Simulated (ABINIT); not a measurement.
SnPt:

```
CELL_PARAMETERS angstrom
4.10140 0.00000 0.00000
-2.05070 3.55192 0.00000
0.00000 0.00000 5.44050
ATOMIC_POSITIONS crystal
Pt 0.00000 0.00000 0.50000
Pt 0.00000 0.00000 0.00000
Sn 0.66667 0.33333 0.75000
Sn 0.33333 0.66667 0.25000
```

- Program: ABINIT 10.8.3 (patched build)
- Task: single point
- Functional: PBE
- Potentials or basis: JTH PAW PBE v2.0
- Cutoff: 599 eV
- k mesh: 8 × 8 × 5
- Occupations: fermi-dirac, width 0.05 eV
- Spin: no spin polarisation

On this cell: pressure 7.5 GPa; largest force under 0.003 eV/Å; band gap on the k mesh none (metal or under the smearing width).

The same run follows on a disturbed copy (atoms moved at random, drawn with an rms of 0.05 Å):

```
Pt Sn
1.0
     4.10140    0.00000    0.00000
    -2.05070    3.55192    0.00000
     0.00000    0.00000    5.44050
Pt Sn
2 2
Direct
  0.99602 0.00503 0.50891
  0.00018 0.00034 0.99882
  0.64649 0.32268 0.76166
  0.33197 0.67504 0.25291
```

What changes?

The energy (extrapolated to zero smearing) moves by +14.6 meV/atom; pressure 8.0 GPa; largest force 1.018 eV/Å; band gap on the k mesh none (metal or under the smearing width).

Forces on the atoms (eV/Å):
```
Pt  -0.189 -0.138 -0.751
Pt  -0.392 -0.129  0.931
Sn   0.538  0.495 -0.388
Sn   0.042 -0.229  0.208
```

Stress tensor (GPa, compression positive):
```
 9.24  0.94 -0.13
 0.94  6.37 -0.20
-0.13 -0.20  8.26
```

Caveats: the atomic spheres overlap (some runs).

Of two timed runs behind this (PBE single point; inputs of 4 atoms), the shorter took 2.2 min of wall time and the longer 12 min, on one thread of Arm Neoverse V2. Launch command: `abinit run.abi > log 2>&1`. The hosts were shared, so the times are rough.
